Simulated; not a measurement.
SbAs:

```
Sb As
1.0
     2.03271    1.17359    3.71659
    -2.03271    1.17359    3.71659
     0.00000   -2.34718    3.71659
Sb As
1 1
Direct
  0.77090 0.77090 0.77090
  0.22910 0.22910 0.22910
```

The cell is a database's computed one.

Base run:

- Program: an electronic-structure code
- Functional: PBEsol
- Potentials or basis: all-electron LAPW, scalar-relativistic
- Cutoff: 251 eV (chosen from the basis error)
- Basis error allowed: 0.001 eV/atom
- k mesh: 8 × 8 × 8
- Occupations: fermi-dirac, width 0.05 eV
- Spin: no spin polarisation

Its results: band gap on the k mesh none (metal or under the smearing width); pressure -1.7 GPa; largest force 0.099 eV/Å.

Q: The run is repeated on the same cell with these changes: functional from PBEsol to PBE; occupations from fermi-dirac, width 0.05 eV to gaussian, width 0.029 eV. What comes out?

A: Band gap on the k mesh none (metal or under the smearing width); pressure 1.2 GPa; largest force 0.161 eV/Å.

Wall-clock times with 2 atoms in the input: PBEsol single point, 32 s; PBE single point, 34 s. They ran on one thread of Arm Neoverse V1. This isn't a like-for-like benchmark. The hosts were shared, so the times are rough. The program was a development build.
